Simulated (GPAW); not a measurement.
Crystal: ZnSe (Stilleite).

```
CELL_PARAMETERS angstrom
0.00000 2.83380 2.83380
2.83380 0.00000 2.83380
2.83380 2.83380 0.00000
ATOMIC_POSITIONS crystal
Se 0.75000 0.75000 0.75000
Zn 0.00000 0.00000 0.00000
```

```yaml
Program: GPAW 26.7.0
Task: relaxation of cell and atoms
Functional: PBEsol
Dispersion: D4
Potentials_or_basis: PAW data sets generated in the run's folder for this functional
Cutoff: 600 eV
Basis: pw
k_mesh: 8 × 8 × 8
Occupations: fermi-dirac, width 0.05 eV
Spin: no spin polarisation
```

At the start: pressure -2.4 GPa; volume 22.76 Å³/atom.

**Question.** Where does the relaxation end?

**Answer.** Over 3 steps the energy falls by 6.2 meV/atom and the volume is 21.89 Å³/atom (-3.8 %); space group F-43m (No. 216, to 0.05 Å).

Step by step:
```csv
step,energy change (eV),largest force (eV/Å),pressure (GPa),volume (Å³)
1,0.0000,0.0000,-2.36,45.51
2,-0.0043,0.0000,-1.94,45.19
3,-0.0125,0.0000,0.10,43.78
```

Final structure:
```cif
data_structure
_symmetry_space_group_name_H-M 'P 1'
_symmetry_Int_Tables_number 1
_cell_length_a 3.9562
_cell_length_b 3.9562
_cell_length_c 3.9562
_cell_angle_alpha 60.000
_cell_angle_beta 60.000
_cell_angle_gamma 60.000
_cell_volume 43.78
loop_
_atom_site_label
_atom_site_type_symbol
_atom_site_fract_x
_atom_site_fract_y
_atom_site_fract_z
_atom_site_occupancy
Se1 Se 0.75000 0.75000 0.75000 1
Zn1 Zn 0.00000 0.00000 0.00000 1
```

Caveat: the real-space grid changes only in steps as the cell moves.

Cost: the PBEsol+D4 cell relaxation behind this (2 atoms in its input) needed 97 s of wall time on one thread of Intel Xeon Platinum 8259CL (Skylake/Cascade Lake). The host was shared with other jobs, which can slow a run.
